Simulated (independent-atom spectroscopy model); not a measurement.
**CuRhO₂: microprobe k-ratios**

Material: CuRhO₂, density 7.033 g/cm³ (from a cell in the Crystallography Open Database). Simulated microprobe data: single-scattering Monte Carlo (8000 tracks, Dirac elastic cross sections, Joy-Luo stopping), k-ratios against notional pure-element standards, absorption on the way out, no fluorescence or Coster-Kronig feeding. H to Be give no line. Absorption of lines under 1 keV comes from tables that are poor there, so their k-ratios are uncertain by tens of per cent; lines near an edge of the matrix are ill-defined too.

Beam 20 keV at normal incidence, take-off angle 40°.

| line | mass share (%) | k-ratio | k / mass fraction | escaping fraction | mean depth (nm) |
| --- | --- | --- | --- | --- | --- |
| Cu Kα | 32.0 | 0.311 | 0.97 | 0.96 | 300 |
| Rh Lα | 51.9 | 0.466 | 0.90 | 0.77 | 390 |
| O Kα | 16.1 | 0.0360 | 0.22 | 0.10 | 430 |

Run: 0.83 s of CPU time on 1 thread of Intel(R) Xeon(R) Processor @ 2.60GHz (shared host), peak memory 0.87 GiB. The time includes the standards where they had not yet been cached.
